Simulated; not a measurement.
**Nb: the effect of target pressure**

Nb:

```
CELL_PARAMETERS angstrom
0.00000 2.11500 2.11500
2.11500 0.00000 2.11500
2.11500 2.11500 0.00000
ATOMIC_POSITIONS crystal
Nb 0.00000 0.00000 0.00000
```

This isn't the form of Nb at room conditions, which is bcc.

Alike in all runs:

| Property | Result |
| --- | --- |
| Program | unnamed code |
| Task | relaxation of cell and atoms |
| Functional | PBEsol |
| Potentials or basis | built-in PAW |
| Cutoff | 420 eV (not typed: the program's choice for these potentials) |
| k mesh | 11 × 11 × 11 |
| Occupations | fermi-dirac, width 0.05 eV |
| Spin | no spin polarisation |

Each run relaxes the cell or the atoms first.

| target pressure | relaxed volume (Å³/atom) |
| --- | --- |
| 0 GPa | 18.08 |
| 2 GPa | 17.88 |
| 5 GPa | 17.60 |
| 10 GPa | 17.17 |
| 20 GPa | ? |
| 30 GPa | 15.81 |

Question: What does the run with target pressure 20 GPa give?

Answer: Relaxed volume 16.43 Å³/atom.

Worked out: In Murnaghan's law V^(-B') rises as a straight line in P. The other rows fit best with B' = 3.3, V0 = 18.08 Å³/atom and B0 = 178 GPa, which gives 16.43 Å³/atom at 20 GPa, against the run's 16.43.

Caveats: the plane-wave basis is chosen anew once the cell has moved, so the energies of steps on either side of that aren't comparable; the PAW data sets come from PBE, with cores solved anew for the run's functional, which leaves a small shift of forces and pressure; the volume moved by over 15 % (some runs).

Cost: 6 timed runs behind this (PBEsol cell relaxation) took 1.5 to 1.9 s of wall time each (median 1.7 s), on 2 threads of Intel Xeon 6975P-C (Granite Rapids). Launch command: `dft run input.yaml --threads 2 --pin off --max-ram 5632MiB --backend cpu --events-out ev --progress --plain --runs-dir out`. The hosts were shared, so the times are rough. The program was a development build.
